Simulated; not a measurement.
# PbI2: normal modes

Aim: for PbI2, relax the cell and compute the harmonic modes.

Method: DFT PBEsol, scalar-relativistic, plane waves, PAW.

## (1) The starting structure

Symmetry: P-3m1, No. 164, trigonal system. Conventional cell: a = 4.555 Å, b = 4.555 Å, c = 6.977 Å, α = 90.00°, β = 90.00°, γ = 120.00°. Around Pb (site symmetry -3m) lie 6 I at 3.21 Å. I (site symmetry 3m) has 3 Pb at 3.21 Å as nearest neighbours.

Coordinates:

```xyz
3
Lattice="4.5550 0.0000 0.0000 -2.2775 3.9447 0.0000 0.0000 0.0000 6.9770" Properties=species:S:1:pos:R:3 pbc="T T T"
Pb    0.0000    0.0000    0.0000
I     0.0000    2.6298    1.8489
I     2.2775    1.3149    5.1281
```

The structure comes from the Crystallography Open Database.

## (2) A first look at the start

input.yaml reads:

```yaml
crystal:
  lattice:
    - [4.5550018558, 0.0, 0.0]
    - [-2.2775009279, 3.9447473214, 0.0]
    - [0.0, 0.0, 6.977]
  atoms:
    - { symbol: Pb, position: [0.0, 0.0, 0.0] }
    - { symbol: I, position: [0.3333333333, 0.6666666667, 0.265] }
    - { symbol: I, position: [0.6666666667, 0.3333333333, 0.735] }
basis:
  ecutwfc: 420
kpoints:
  mp_grid: { grid: [6, 6, 4] }
hamiltonian:
  xc: pbesol
scf:
  occupations: { method: gaussian, width: 0.1 }
output:
  forces: true
  stress: true
  eigenvalues: true
```

The run is started by

```bash
dft run input.yaml --threads 2 --pin off --max-ram 5120MiB --backend cpu --events-out ev --progress --plain --runs-dir out
```

Output (excerpt; [...] marks lines left out):

```text
[...]
SCF converged after 6 iterations
Free energy (F): -26621.357802 eV
[...]
E sigma→0 (E₀):  -26621.357802 eV
Fermi energy:    6.088933 eV
[...]
--- Forces (eV/Å), atoms counted from 1 ---
  atom   1  Pb     0.00000000    -0.00000000     0.00000000
  atom   2  I     -0.00000000    -0.00000000     0.00937409
  atom   3  I      0.00000000     0.00000000    -0.00937409
[...]
--- Stress (GPa, compression-positive) ---
        0.009076       0.000000      -0.000000
        0.000000       0.009076      -0.000000
       -0.000000      -0.000000       0.148018
  P = ⅓ Tr σ = 0.0554 GPa (0.554 kbar)
--- Band table (eV; the first three rows and the last of 24) ---
[...]
```

Run time: 2.5 s. Hardware: 2 threads of Arm Neoverse V2, shared host; peak memory 0.46 GiB.

The probe gives pressure 0.1 GPa, largest force 0.01 eV/Å, gap on this mesh 2.12 eV. By this gap the next run takes a mesh of 9×9×4 and a smearing of 0.02 eV.

## (3) The relaxation

input.yaml: that of step 2 with these lines changed.

```diff
@@ -12,3 +12,3 @@
 kpoints:
-  mp_grid: { grid: [6, 6, 4] }
+  mp_grid: { grid: [9, 9, 4] }
 hamiltonian:
@@ -16,3 +16,3 @@
 scf:
-  occupations: { method: gaussian, width: 0.1 }
+  occupations: { method: gaussian, width: 0.02 }
 output:
@@ -21 +21,10 @@
   eigenvalues: true
+  write_density: true
+  write_potential: true
+  elf: true
+  volumetric_format: npy
+relax:
+  adjacent_minimum: "off"
+  f_tol: 0.005
+  max_steps: 80
+  cell: { stress_tol: 0.05 }
```

The run is started by

```bash
dft run input.yaml --threads 2 --pin off --max-ram 5120MiB --backend cpu --events-out ev --progress --plain --runs-dir out
```

Output (excerpt; [...] marks lines left out):

```text
Warning: RAYON_NUM_THREADS=2 ignored (pool sized by the plan → 2); use --threads N
[...]
Pseudopotentials: kind: paw
Pseudopotential: Pb, paw, valence charge 14, recommended cutoff 420 eV (normal), Pb.paw
Pseudopotential: I, paw, valence charge 17, recommended cutoff 420 eV (normal), I.paw
Functional definition: PBEsol
[...]
Crystal: 3 atoms, lattice volume = 125.365 Å³
Basis set: ecut = 420 eV, 2453 PW (Γ), exchange–correlation on 64×64×96 points (8 copies of the dense FFT grid, shifted against one another)
Bands: 29, of which v1, the nominal top of the filled ones, is band 24 counted from 1 (23 counted from 0)
Symmetry: 12 space group operations
Space group: P-3m1 (ITA 164), of the structure as read, at distance tolerance 5.0e-5 Å
k-points: 43 of 324
[...]
SCF iter   1: F=—  HF=-26621.362279 eV  |F-HF|=—  |Δ(HF+E_count)|=         —  Δρ=1.84e-3  dr2=8.16e-3  ethr=1.77e-3  ⟨swp⟩=8.9  Hψ=6395  notcnv=0
[...]
--- Stress (GPa, compression-positive) ---
       -0.022787       0.000000      -0.000000
        0.000000      -0.022787       0.000000
       -0.000000       0.000000      -0.002440
  P = ⅓ Tr σ = -0.0160 GPa (-0.160 kbar)
--- Band table (eV; the first three rows and the last of 43) ---
[...]
--- Relaxed structure (3 steps of the walk, 3 accepted, 1 SCFs on fresh bases) ---
  F+E_penalty+E_count = -26621.35895415 eV   max|allowed force component| = 1.182e-3 eV/Å   (the final SCF, on the basis selected at the relaxed cell)
  cell:  # Å, volume = 126.4040 Å³
    - [4.545212553530213, -3.7393456039627163e-33, -7.478691207925433e-33]
    - [-2.2726062767651065, 3.9362695369571026, 1.5307731869741106e-18]
    - [-8.591461135955704e-33, 2.7074495919087296e-18, 7.065154110892617]
  atoms:
    - { symbol: Pb, position: [5.7947054692543265e-34, -4.373695198385529e-35, -1.1591269220898192e-69] }
    - { symbol: I, position: [0.33333333333333326, 0.6666666666666665, 0.26325132313798655] }
    - { symbol: I, position: [0.6666666666666666, 0.33333333333333326, 0.7367486768620137] }
```

Run time: 21 s. Hardware: 2 threads of Arm Neoverse V2, shared host; peak memory 0.53 GiB.

The steps of the relaxation:

| step | energy from step 1 (eV/cell) | largest force component (eV/Å) | pressure (GPa) | volume (Å³) |
| --- | --- | --- | --- | --- |
| 1 | 0.0000 | 0.0081 | 0.05 | 125.37 |
| 2 | -0.0003 | 0.0001 | 0.01 | 125.66 |
| 3 | -0.0005 | 0.0012 | -0.02 | 126.40 |
| 4 | -0.0007 | 0.0012 | -0.02 | 126.40 |

Step 1 is the start. Step 4 repeats the geometry before it on a plane-wave basis chosen anew for that cell, so its energy need not be comparable with the rows above.

|  | before | after | change |
| --- | --- | --- | --- |
| a (Å) | 4.555 | 4.545 | -0.2 % |
| b (Å) | 4.555 | 4.545 | -0.2 % |
| c (Å) | 6.977 | 7.065 | +1.3 % |
| volume (Å³/atom) | 41.79 | 42.13 | +0.8 % |
| shortest distance (Å) | 3.215 | 3.216 | +0.1 % |
| space group (0.01 Å) | P-3m1 | P-3m1 | same |

Forces and stress were held to the start's 12 operations: a distortion of lower symmetry was not tested.

Density in the ac plane at y = 0.333 (fractional), which holds I.

Ten even steps from ' ' (0.01 e/Å³) to '@' (17.29 e/Å³):
```
                                
                                
                                
                  ..====::      
                ..==@@@@**..    
                  --####==..    
                    ..::..      
                                
                                
                                
                                
                                
                                
                                
                                
                                
                                
                                
                                
                                
```
Columns run along a and rows up along c, over one cell in 16 and 20 even steps from the bottom left corner. Atoms in the plane (fractional): I at (0.67, 0.74).

ELF in the same plane.

Ten even steps from ' ' (0.01) to '@' (0.78):
```
..::----::::..::==####%%##++--::
::..::::::..--**%%%%%%%%%%%%##==
--........::**%%%%########%%@@##
**::    ..++%%@@##**==--++##%%@@
%%--    ::**@@%%##==--==::**%%@@
%%--    ::##@@%%##++::::==##%%@@
##--    ..**@@@@%%##****##%%@@@@
==..      --##@@@@@@%%%%@@@@@@%%
..          ::**%%@@@@@@@@@@##--
              ..--++**##**--..  
..::====--..        ....        
==**##%%##++--..              ::
##%%@@@@@@##++::            ..==
%%@@@@@@@@%%**==..          --**
%%@@@@@@@@%%**==..        ..--**
**##%%%%####++--..          ::==
--==++++++==--..            ..::
::::------::..                ..
..::::::::::..                ..
::::------::......::----::......
```
Columns run along a and rows up along c, over one cell in 16 and 20 even steps from the bottom left corner. Atoms in the plane (fractional): I at (0.67, 0.74).

Both are smooth fields of the valence electrons: close to the nuclei they are not physical.

Maxima of ELF outside the ion cores: 0.79 beside I, off the lines to its neighbours, 1.3 Å from I; 0.71 on the I–Pb line, 1.3 Å from I.

## (4) Changing settings: ecutrho_ratio 8

input.yaml reads:

```yaml
crystal:
  lattice:
    - [4.5452125535, 0.0, 0.0]
    - [-2.2726062768, 3.936269537, 0.0]
    - [0.0, 0.0, 7.0651541109]
  atoms:
    - { symbol: Pb, position: [0.0, 0.0, 0.0] }
    - { symbol: I, position: [0.3333333333, 0.6666666667, 0.2632513231] }
    - { symbol: I, position: [0.6666666667, 0.3333333333, 0.7367486769] }
basis:
  ecutwfc: 420
  ecutrho_ratio: 8
kpoints:
  mp_grid: { grid: [9, 9, 4] }
hamiltonian:
  xc: pbesol
scf:
  occupations: { method: gaussian, width: 0.02 }
output:
  forces: true
  eigenvalues: true
  stress: true
```

The run is started by

```bash
dft run input.yaml --threads 2 --pin off --max-ram 5120MiB --backend cpu --events-out ev --progress --plain --runs-dir out
```

Output (excerpt; [...] marks lines left out):

```text
Warning: RAYON_NUM_THREADS=2 ignored (pool sized by the plan → 2); use --threads N
[...]
[... 4 set-up lines as earlier in the session ...]
[...]
Crystal: 3 atoms, lattice volume = 126.404 Å³
Basis set: ecut = 420 eV, 2465 PW (Γ), exchange–correlation on 90×90×144 points (8 copies of the dense FFT grid, shifted against one another)
Bands: 29, of which v1, the nominal top of the filled ones, is band 24 counted from 1 (23 counted from 0)
[... 2 set-up lines as earlier in the session ...]
k-points: 43 of 324
[...]
SCF iter   1: F=—  HF=-26621.363051 eV  |F-HF|=—  |Δ(HF+E_count)|=         —  Δρ=1.86e-3  dr2=8.80e-3  ethr=1.77e-3  ⟨swp⟩=8.9  Hψ=6388  notcnv=0
[...]
SCF iter   6: F=-26621.358935 eV  HF=-26621.358935 eV  |F-HF|=7.18e-8  |Δ(HF+E_count)|=   1.04e-6  Δρ=5.61e-6  dr2=6.04e-8  ethr=2.08e-10  ⟨swp⟩=8.3  Hψ=5653  notcnv=0
[...]
SCF converged after 6 iterations
Free energy (F): -26621.358935 eV
[...]
E sigma→0 (E₀):  -26621.358935 eV
Fermi energy:    5.999617 eV
[...]
--- Forces (eV/Å), atoms counted from 1 ---
  atom   1  Pb     0.00000000     0.00000000     0.00000000
  atom   2  I     -0.00000000     0.00000000    -0.00117713
  atom   3  I      0.00000000    -0.00000000     0.00117713
[...]
--- Stress (GPa, compression-positive) ---
       -0.022692       0.000000      -0.000000
        0.000000      -0.022692       0.000000
       -0.000000       0.000000      -0.002462
  P = ⅓ Tr σ = -0.0159 GPa (-0.159 kbar)
--- Band table (eV; the first three rows and the last of 43) ---
[...]
```

Run time: 4.4 s. Hardware: 2 threads of Arm Neoverse V2, shared host; peak memory 0.6 GiB.

| run | ending | energy change | pressure (GPa) | gap (eV) | force (eV/Å) | cycles | time |
| --- | --- | --- | --- | --- | --- | --- | --- |
| step 3 | converged | 0 | 0.0 | 2.15 | 0.00 | - | 21 s |
| variant | converged | 0.0 meV/atom | 0.0 | 2.15 | 0.00 | 6 | 4.4 s |

Changing the numerical grids hardly moves the energy: 0.0 meV/atom.

## (5) Zero of the scan

input.yaml reads:

```yaml
crystal:
  lattice:
    - [4.5452125535, 0.0, 0.0]
    - [-2.2726062768, 3.936269537, 0.0]
    - [0.0, 0.0, 7.0651541109]
  atoms:
    - { symbol: Pb, position: [0.0, 0.0, 0.0] }
    - { symbol: I, position: [0.3333333333, 0.6666666667, 0.2632513231] }
    - { symbol: I, position: [0.6666666667, 0.3333333333, 0.7367486769] }
basis:
  ecutwfc: 420
kpoints:
  mp_grid: { grid: [9, 9, 4] }
hamiltonian:
  xc: pbesol
scf:
  occupations: { method: gaussian, width: 0.05 }
output:
  forces: true
  stress: true
  eigenvalues: true
```

The run is started by

```bash
dft run input.yaml --threads 2 --pin off --max-ram 5120MiB --backend cpu --events-out ev --progress --plain --runs-dir out
```

Output (excerpt; [...] marks lines left out):

```text
Warning: RAYON_NUM_THREADS=2 ignored (pool sized by the plan → 2); use --threads N
[...]
[... 4 set-up lines as earlier in the session ...]
[...]
Crystal: 3 atoms, lattice volume = 126.404 Å³
Basis set: ecut = 420 eV, 2465 PW (Γ), exchange–correlation on 64×64×96 points (8 copies of the dense FFT grid, shifted against one another)
Bands: 29, of which v1, the nominal top of the filled ones, is band 24 counted from 1 (23 counted from 0)
[... 2 set-up lines as earlier in the session ...]
k-points: 43 of 324
[...]
SCF iter   1: F=—  HF=-26621.363048 eV  |F-HF|=—  |Δ(HF+E_count)|=         —  Δρ=1.86e-3  dr2=8.81e-3  ethr=1.77e-3  ⟨swp⟩=8.3  Hψ=6173  notcnv=0
[...]
SCF iter   6: F=-26621.358954 eV  HF=-26621.358954 eV  |F-HF|=7.32e-8  |Δ(HF+E_count)|=   1.05e-6  Δρ=5.51e-6  dr2=5.91e-8  ethr=2.08e-10  ⟨swp⟩=8.3  Hψ=5710  notcnv=0
[...]
SCF converged after 6 iterations
Free energy (F): -26621.358954 eV
[...]
E sigma→0 (E₀):  -26621.358954 eV
Fermi energy:    5.999616 eV
[...]
--- Forces (eV/Å), atoms counted from 1 ---
  atom   1  Pb     0.00000000     0.00000000     0.00000000
  atom   2  I     -0.00000000     0.00000000    -0.00118173
  atom   3  I      0.00000000    -0.00000000     0.00118173
[...]
--- Stress (GPa, compression-positive) ---
       -0.022695       0.000000      -0.000000
        0.000000      -0.022695       0.000000
       -0.000000       0.000000      -0.002440
  P = ⅓ Tr σ = -0.0159 GPa (-0.159 kbar)
--- Band table (eV; the first three rows and the last of 43) ---
[...]
```

Wall time 4.1 s (2 threads of Arm Neoverse V2, shared host); peak memory 0.5 GiB.

The reference gives a free energy of -26621.3590 eV, pressure -0.02 GPa, largest force 0.001 eV/Å and gap on the mesh 2.15 eV.

## (6) Normal modes

input.yaml: that of step 5 with these lines changed.

```diff
@@ -18,4 +18,8 @@
 output:
-  forces: true
-  stress: true
   eigenvalues: true
+phonons:
+  method: fd
+  supercell: [1, 1, 1]
+  amplitude: 0.02
+  eigenvectors: true
+  dielectric: false
```

The run is started by

```bash
dft run input.yaml --threads 2 --pin off --max-ram 5120MiB --backend cpu --events-out ev --progress --plain --runs-dir out
```

Output (excerpt; [...] marks lines left out):

```text
Warning: RAYON_NUM_THREADS=2 ignored (pool sized by the plan → 2); use --threads N
[...]
[... 4 set-up lines as earlier in the session ...]
[...]
Crystal: 3 atoms, lattice volume = 126.404 Å³
Basis set: ecut = 420 eV, 2465 PW (Γ), exchange–correlation on 64×64×96 points (8 copies of the dense FFT grid, shifted against one another)
Bands: 29, of which v1, the nominal top of the filled ones, is band 24 counted from 1 (23 counted from 0)
[... 1 set-up line as earlier in the session ...]
k-points: 43 of 324
[...]
SCF iter   1: F=—  HF=-26621.363048 eV  |F-HF|=—  |Δ(HF+E_count)|=         —  Δρ=1.86e-3  dr2=8.81e-3  ethr=1.77e-3  ⟨swp⟩=8.3  Hψ=6173  notcnv=0
[...]
Symmetry: 2 space group operations
[...]
E sigma→0 (E₀):  -26621.358954 eV
Fermi energy:    5.999485 eV
[...]
--- Forces (eV/Å), atoms counted from 1 ---
  atom   1  Pb     0.00000000     0.00000000     0.00000000
  atom   2  I     -0.00000000     0.00000000    -0.00118392
  atom   3  I      0.00000000    -0.00000000     0.00118392
[...]
--- Band table (eV; the first three rows and the last of 43) ---
[...]
--- Phonons: 3 displaced members + reference (amplitude 0.02 Å, Σ member SCF iterations 20) ---
  symmetry images taken by strict's conditions (phonons.symmetry_images: auto; settled by no image being taken that strict refuses)
  ASR residual: 3.482e-4 → 0.000e0 eV/Å²; symmetrization residual: 1.867e-4 eV/Å²
  largest component of a force at the reference: 1.2e-3 eV/Å
  ASR residual per site (eV/Å²): 3.48e-4 1.89e-4 1.89e-4
  Γ frequencies (cm⁻¹): 0.00 0.00 0.00 62.12 62.12 76.21 76.21 90.05 112.95
  density of states and harmonic sums: on the 16×16×9 q-mesh, interpolated from the force constants of a 1×1×1 supercell (no non-analytic term)
  largest difference from the sums on the solved wave vectors: F 7.71e-1 eV, S 1.03e-3 and C_V 2.58e-4 eV/K
[...]
```

It took 47 s on 2 threads of Arm Neoverse V2, shared host; peak memory 0.65 GiB.

The modes, lowest first (cm⁻¹, without the LO–TO term): 1: 0, 2: 0, 3: 0, 4: 62, 5: 62, 6: 76, 7: 76, 8: 90, 9: 113. Three modes near zero are the rigid translations.

## (7) Results

```
                                                               quantity                                                                       value
                                                           relaxed cell  a = 4.545 Å, b = 4.545 Å, c = 7.065 Å, α = 90.00°, β = 90.00°, γ = 120.00°
                                                   space group (0.01 Å)                                                             P-3m1 (No. 164)
                                                                 volume                                                               42.13 Å³/atom
formation energy (elements from runs with the same settings, not shown)                                                               -0.61 eV/atom
                                                                  modes                                                        9 from 0 to 113 cm⁻¹
                      step 4, run with ecutrho_ratio 8 (against step 3)                                                                0.0 meV/atom
```

In words: Relaxation raised the volume by 0.8 %. The cell is stable against its own zone-centre modes, which says nothing of other wave vectors. These runs have no spin-orbit coupling; with I, Pb it would split and shift bands. Layers here are held mostly by dispersion, which this level lacks, so their spacing and the stiffness across them are unreliable there.
